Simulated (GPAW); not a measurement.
# NbW (Cmmm) in GPAW: equation of state

How stiff is NbW in PBE, and what volume does it want? The cell is scaled to several volumes.

Program: GPAW 26.7.0. These are calculated values, not measurements. Logs are shortened: lines on timing, memory, paths and dates and some standing lists are left out, and cuts for length are marked. The log counts tension as positive stress, the text compression.

## 1. Starting point

Symmetry: Cmmm, No. 65, orthorhombic system. The conventional cell has a = 3.235 Å, b = 4.547 Å, c = 4.598 Å, α = 90.00°, β = 90.00°, γ = 90.00°. Around W (site symmetry mmm) lie 4 W at 2.79 Å and 4 Nb at 2.81 Å. Nb (site symmetry mmm) is surrounded by 4 Nb at 2.79 Å and 4 W at 2.81 Å.

The cell comes from a database or a generator and needn't be the stable form of this composition.

## 2. Equation of state, PBE

run.py

```python
from ase import Atoms
from ase.eos import EquationOfState
from ase.io import Trajectory
from ase.units import GPa
from gpaw import GPAW, PW

atoms = Atoms(['W', 'Nb'],
              cell=[[1.61742925, -2.2736268592, 0.0],
                    [1.61742925, 2.2736268592, 0.0],
                    [0.0, 0.0, 4.5984946638]],
              scaled_positions=[[0.5, 0.5, 0.5],
                                [0.0, 0.0, 0.0]],
              pbc=True)

traj = Trajectory('eos.traj', 'w')
volumes, energies = [], []
for x in [0.94, 0.96, 0.98, 1.0, 1.02, 1.04, 1.06]:
    a = atoms.copy()
    a.set_cell(atoms.cell * x**(1 / 3), scale_atoms=True)
    calc = GPAW(mode=PW(600),
                xc='PBE',
                kpts={'size': (10, 10, 6), 'gamma': True},
                occupations={'name': 'fermi-dirac', 'width': 0.05},
                nbands=26,
                convergence={'density': 1e-05, 'energy': 1e-05},
                maxiter=150,
                txt=f'eos-{x:.2f}.txt')
    a.calc = calc
    energies.append(a.get_potential_energy(force_consistent=True))
    volumes.append(a.get_volume())
    p = -a.get_stress()[:3].mean() / GPa
    calc.write(f'eos-{x:.2f}.gpw')
    traj.write(a)
    print(f'{x:.2f} {volumes[-1]:10.4f} A^3 {energies[-1]:14.6f} eV {p:9.3f} GPa', flush=True)

v0, e0, B = EquationOfState(volumes, energies, eos='birchmurnaghan').fit()
print(f'V0 = {v0:.4f} A^3, E0 = {e0:.6f} eV, B0 = {B / GPa:.2f} GPa')
```

Potentials or basis: GPAW PAW data sets (gpaw-data 1.2.1), pw.

Launch:

```bash
$ OMP_NUM_THREADS=1 python run.py
```

The log of the run:

```text
__  _  _
 | _ |_)|_||  |
 |__||  | ||/\| - 26.7.0

Input parameters:
  mode=PW(ecut=600.0),
  convergence={'density': 1e-05, 'energy': 1e-05},
  kpts=MonkhorstPack(size=(10, 10, 6), gamma=True),
  maxiter=150,
  nbands=26,
  occupations=Occupations(name='fermi-dirac', width=0.05),
  xc=XC(name='PBE')

Diagonalizing LCAO Hamiltonian
Converting LCAO to pw mode

           W

       Nb

Atoms  # Å, Bohr magnetons
|   | symbol |        x |        y |        z |    initial magnetic moments |
|---|--------|----------|----------|----------|-----------------------------|
| 0 |      W | 1.584411 | 0.000000 | 2.252311 | ( 0.0000,  0.0000,  0.0000) |
| 1 |     Nb | 0.000000 | 0.000000 | 0.000000 | ( 0.0000,  0.0000,  0.0000) |

Unit cell  # Å
| periodic |        x |         y |        z |  lengths |     angles |
|----------|----------|-----------|----------|----------|------------|
|      yes | 1.584411 | -2.227213 | 0.000000 | 2.733283 |  90.000000 |
|      yes | 1.584411 |  2.227213 | 0.000000 | 2.733283 |  90.000000 |
|      yes | 0.000000 |  0.000000 | 4.504621 | 4.504621 | 109.144873 |

Number of symmetries: 8
Symmetry operations  # r_c * U_cc + t_c -> r_c
|   | kind |            matrix            |
|---|------|------------------------------|
| 0 |  E   |  1, 0, 0,  0, 1, 0,  0, 0, 1 |
| 1 |  σ   |  1, 0, 0,  0, 1, 0,  0, 0,-1 |
| 2 |  σ   |  0, 1, 0,  1, 0, 0,  0, 0, 1 |
| 3 |  C2  |  0, 1, 0,  1, 0, 0,  0, 0,-1 |
| 4 |  σ   |  0,-1, 0, -1, 0, 0,  0, 0, 1 |
| 5 |  C2  |  0,-1, 0, -1, 0, 0,  0, 0,-1 |
| 6 |  C2  | -1, 0, 0,  0,-1, 0,  0, 0, 1 |
| 7 |  i   | -1, 0, 0,  0,-1, 0,  0, 0,-1 |

BZ-sampling:
  Number of BZ points: 600
  Number of IBZ points: 124

  Monkhorst-Pack size: [10, 10, 6]
  Monkhorst-Pack shift: [0.05, 0.05, 0.08333333333333333]

K-points  # in reciprocal-cell coordinates
|     |                                coordinates |     weight |
|-----|--------------------------------------------|------------|
|   0 | (  0.00000000,   0.00000000,   0.00000000) | 0.00166667 |
|   1 | (  0.00000000,   0.00000000,   0.16666667) | 0.00333333 |
|   2 | (  0.00000000,   0.00000000,   0.33333333) | 0.00333333 |
|   3 | (  0.00000000,   0.00000000,   0.50000000) | 0.00166667 |
|   4 | (  0.10000000,  -0.10000000,   0.00000000) | 0.00333333 |
|   5 | (  0.10000000,  -0.10000000,   0.16666667) | 0.00666667 |
|   6 | (  0.10000000,  -0.10000000,   0.33333333) | 0.00666667 |
|   7 | (  0.10000000,  -0.10000000,   0.50000000) | 0.00333333 |
|   8 | (  0.10000000,   0.00000000,   0.00000000) | 0.00666667 |
|   9 | (  0.10000000,   0.00000000,   0.16666667) | 0.01333333 |
| ... |                                            |            |
| 123 | (  0.50000000,   0.50000000,   0.50000000) | 0.00166667 |

Plane wave coefficients: 1079
Cutoff: 600.0 eV

Spin-components: 1 (collinear spins)
Bands:           26
Projectors:      12
Spin-degeneracy: 2
Datatype:        complex128

Parallelization:
  kpt:    1
  domain: 1
  band:   1

Density:
  Valence electrons: 27.0
  Components: 1
  Grid points: [16 16 27]
  Charge: 0.0  # |e|

Potential:
  Grid points: [16 16 27]

species:
  W:
    name:    Tungsten
    Z:       74.0
    valence: 14
    core:    60
    charge:  0.0  # [|e|]
    compensation charges:
      type: gauss
      rc: 0.40  # [Å]
      lmax: 2
    cutoffs:
      filter: 2.36  # [Å]
      core: 3.02  # [Å]
    projectors
    | kind |    occ | energy [eV] | rcut [Å] |
    |------|--------|-------------|----------|
    |   5s |  2.000 |     -78.830 |    1.344 |
    |   6s |  2.000 |      -5.697 |    1.344 |
    |   5p |  6.000 |     -43.233 |    1.355 |
    |   6p |  0.000 |      -1.367 |    1.355 |
    |   5d |  4.000 |      -4.494 |    1.228 |
    |    d |        |      22.717 |    1.228 |

    Using partial waves for W as LCAO basis

  Nb:
    name:    Niobium
    Z:       41.0
    valence: 13
    core:    28
    charge:  0.0  # [|e|]
    compensation charges:
      type: gauss
      rc: 0.40  # [Å]
      lmax: 2
    cutoffs:
      filter: 2.35  # [Å]
      core: 1.51  # [Å]
    projectors
    | kind |    occ | energy [eV] | rcut [Å] |
    |------|--------|-------------|----------|
    |   4s |  2.000 |     -58.361 |    1.323 |
    |   5s |  1.000 |      -3.980 |    1.323 |
    |   4p |  6.000 |     -34.526 |    1.323 |
    |   5p |  0.000 |      -1.111 |    1.323 |
    |   4d |  4.000 |      -3.041 |    1.244 |
    |    d |        |      24.171 |    1.244 |

    Using partial waves for Nb as LCAO basis

Reference energy: -542677.819444  # eV

eigensolver:
  PPCG
  Converge bands: occupied
  niter=2

density mixing:
  MSR1-Mixer
  Pratt-step length: 0.05
  Maximum mixing coefficient: 0.75
  Old densities: 10
  SVD Regularization: 0.005
  Good broyden scale: 1.0
  Trust region scale: 1.0
  Backstep threshold: 4.0
  History deletion threshold: 6.0
  Fourier metric: weight=20.0, sigma=0.015

occupation numbers:
  Fermi-Dirac:
    width: 0.0500  # eV

poisson solver:
  ecut: 4800.0  # eV

xc functional:
  name: PBE with 2 nearest neighbor stencil

convergence criteria:
[... 6 lines left out ...]
|iter     | |      energy | eigst |  dens |
|---------|-|-------------|-------|-------|
|iter:   1| |  -22.890673 | +0.02 |       |
|iter:   2| |  -22.627729 | -2.48 | -1.13 |
|iter:   3| |  -22.057674 | -1.89 | -1.18 |
|iter:   4| |  -21.930279 | -2.27 | -1.49 |
|iter:   5| |  -21.933249 | -4.03 | -2.06 |
|iter:   6| |  -21.934118 | -4.38 | -2.30 |
|iter:   7| |  -21.934118 | -6.42 | -3.58 |
|iter:   8| |  -21.934119c| -7.26 | -3.96 |
|iter:   9| |  -21.934119c| -7.86c| -4.81 |
|iter:  10| |  -21.934119c| -8.50c| -5.40c|

Converged in 10 steps
Energy contributions relative to reference atoms: (reference = -542677.819444)

Energy contributions:
  Kinetic:          16.677741
  Coulomb:         -20.543637
  Zero:             -0.083656
  External:          0.000000
  Xc:              -17.978642
  Entropy:          -0.011847
  Spinorbit:         0.000000
  ----------------------------
  Free energy:     -21.940043
  Extrapolated:    -21.934119

dipole moment: (-11.583898, -0.000000, -16.467024)  # |e|*Ang

Fermi level: 13.570
Eigenvalues  # (at kpt = [0.000, 0.000, 0.000])
| band index |      eig [eV] | occ [0-2] |
|------------|---------------|-----------|
|          0 |       -59.576 |     2.000 |
|        ... |               |           |
|          6 |       -16.061 |     2.000 |
|          7 |       -15.786 |     2.000 |
|          8 |         5.778 |     2.000 |
|          9 |         8.862 |     2.000 |
|         10 |        10.990 |     2.000 |
|         11 |        13.413 |     1.917 |
[... 8 lines left out ...]
|         20 |        25.851 |     0.000 |
|         21 |        26.439 |     0.000 |
|        ... |               |           |
|         25 |        36.748 |     0.000 |

No gap
No difference between direct/indirect transitions

Stress tensor  # eV/Ang^3
|         x |         y |         z |
|-----------|-----------|-----------|
| -0.098757 |  0.000000 |  0.000000 |
|  0.000000 | -0.105039 |  0.000000 |
|  0.000000 |  0.000000 | -0.099383 |

# Writing to eos-0.94.gpw (mode='')
```

Run time: 6.1 min. Hardware: 1 thread of Arm Neoverse V2, shared host; peak memory 0.37 GiB.

What came out:

```
Equilibrium volume                        : 16.90 Å³/atom
Bulk modulus at fixed shape and positions : 233 GPa
Pressure derivative of the bulk modulus   : 4.1
```

Energy against volume, from the lowest point:
```
volume (Å³/atom)  energy (meV/atom)
          15.896              48.40
          16.234              20.58
          16.572               4.84
          16.911               0.00
          17.249               5.00
          17.587              18.88
          17.925              40.74
```

Caveat: the cell was scaled at fixed shape and fractional positions, which overstates the stiffness of a crystal with free parameters, most of all of layers and chains. The run has no spin-orbit coupling, so splittings on W are missing.
